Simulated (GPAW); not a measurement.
C:

```
C
1.0
     0.00000    1.78337    1.78337
     1.78337    0.00000    1.78337
     1.78337    1.78337    0.00000
C
2
Direct
  0.25000 0.25000 0.25000
  0.00000 0.00000 0.00000
```

This isn't the form of C at room conditions, which is graphite.

The cell isn't the ideal one: the cell as VASP's run set it.

```yaml
Program: GPAW 26.7.0
Task: relaxation of cell and atoms
Functional: PBEsol
Dispersion: D4
Potentials_or_basis: PAW data sets generated in the run's folder for this functional
Cutoff: 800 eV
Basis: pw
k_mesh: 13 × 13 × 13
Occupations: improved-tetrahedron-method
Spin: no spin polarisation
```

At the start: pressure -8.2 GPa; volume 5.67 Å³/atom.

Question: How do energy, volume and symmetry change on relaxing?

Answer: Over 3 steps the energy falls by 2.1 meV/atom and the volume is 5.57 Å³/atom (-1.8 %); space group Fd-3m (No. 227, to 0.05 Å).

Step by step:
```csv
step,energy change (eV),largest force (eV/Å),pressure (GPa),volume (Å³)
1,0.0000,0.0000,-8.18,11.34
2,-0.0027,0.0000,-5.49,11.27
3,-0.0043,0.0000,0.09,11.13
```

Final structure:
```
C
1.0
     0.00000    1.77232    1.77232
     1.77232    0.00000    1.77232
     1.77232    1.77232    0.00000
C
2
Direct
  0.25000 0.25000 0.25000
  0.00000 0.00000 0.00000
```

Caveat: the real-space grid changes only in steps as the cell moves.

Cost: the PBEsol+D4 cell relaxation behind this (2 atoms in its input) needed 45 s of wall time on one thread of Arm Neoverse V2. The host was shared, so the time is rough.
